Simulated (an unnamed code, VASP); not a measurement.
Given: the input of a run of the unnamed code on FeO (Wuestite).

The input input.yaml:

```yaml
crystal:
  lattice:
    - [1.528879612, 0.8826990556, 2.5362637132]
    - [-1.528879612, 0.8826990556, 2.5362637132]
    - [0.0, -1.7653981111, 2.5362637132]
  atoms:
    - { symbol: Fe, position: [0.0, 0.0, 0.0], spin: 3.0 }
    - { symbol: O, position: [0.5, 0.5, 0.5] }
hamiltonian:
  xc: pbe
  pseudopotentials: { kind: paw }
magnetization:
  spin_polarized: true
kpoints:
  mp_grid: { grid: [11, 11, 11] }
scf:
  occupations: { method: fermi_dirac, width: 0.05 }
output:
  forces: true
  stress: true
  eigenvalues: true
```

Potentials or basis: unnamed-code PAW.

Command:

```sh
$ dft run input.yaml --threads 2 --pin off --max-ram 5632MiB --backend cpu --events-out ev --progress --plain --runs-dir out
```

Question: Translate it to VASP 6.6.1. Potentials there: VASP PAW PBE potentials, release 64 (Fe, O).

Answer: As run (the cutoff follows the program's own potentials):

The input INCAR:

```
PREC     = Accurate       # precision mode
ENCUT    = 520            # plane-wave cutoff, eV
EDIFF    = 1E-6           # SCF threshold, eV
ISMEAR   = -1             # smearing method
SIGMA    = 0.05           # smearing width, eV
LREAL    = F              # projectors in reciprocal space
LASPH    = T              # aspherical terms in the spheres
NELM     = 150            # most SCF steps
ALGO     = Normal         # electronic algorithm
ISIF     = 2              # what is computed and relaxed
LWAVE    = F              # write WAVECAR
LCHARG   = F              # write CHGCAR
ISPIN    = 2              # spin polarisation
MAGMOM   = 3 0            # initial moments
LORBIT   = 11             # projections on sites
LMAXMIX  = 4              # l up to which the mixer works
GGA      = PE             # functional
NBANDS   = 18             # bands
```

The input KPOINTS:

```
regular mesh
0
Gamma
  11 11 11
```

POSCAR

```
FeO
1.0
    1.5288796120      0.8826990556      2.5362637132
   -1.5288796120      0.8826990556      2.5362637132
    0.0000000000     -1.7653981111      2.5362637132
Fe O
1 1
Direct
    0.0000000000      0.0000000000      0.0000000000
    0.5000000000      0.5000000000      0.5000000000
```

Potentials or basis: VASP PAW PBE potentials, release 64 (Fe, O).

Launch:

```bash
$ cat potpaw_PBE.64/Fe/POTCAR potpaw_PBE.64/O/POTCAR > POTCAR
$ mpirun -np 1 vasp_std > vasp.out
```

Both were run:

|  | VASP | unnamed code | unnamed code less VASP |
| --- | --- | --- | --- |
| gap on the k mesh at the Fermi level (eV) | none | none | - |
| pressure (GPa) | -4.6 | -4.6 | +0.01 |
| largest component of the traceless stress (GPa) | 0.69 | 0.66 | -0.039 |
| net moment per atom (μB) | 2.00 | 2.00 | 0.000 |
| size of the moment on the site where the two differ most (μB) | 3.62 | 3.46 | -0.161 |

Site moments also hang on the region over which each program counts them. A gap of «none» marks a metal or a gap that the smearing closes. The two sets of potentials don't hold the same shells in valence.

Caveats: a cell with one magnetic atom can't hold antiferromagnetic order, which such compounds often take; semilocal functionals often make such compounds metallic where correlation or magnetic order opens a gap, which also shifts bond lengths; the pressure holds a Pulay correction of +0.6 GPa for the finite cutoff (unnamed code).

Cost of the runs:

|  | unnamed code | VASP |
| --- | --- | --- |
| wall time | 4.1 s | not given |
| run on | 2 threads | 1 core |
| processor | AMD EPYC 7R43 (Zen 3) | Intel Xeon Platinum 8259CL (Skylake/Cascade Lake) |
| launch command | `dft run input.yaml --threads 2 --pin off --max-ram 5632MiB --backend cpu --events-out ev --progress --plain --runs-dir out` | `mpirun -np 1 vasp_std > vasp.out` |

Each time is that of a single run on a shared host, so it is rough. A time includes anything else that the run computed. The unnamed code was a development build. These times show the scale of the cost.
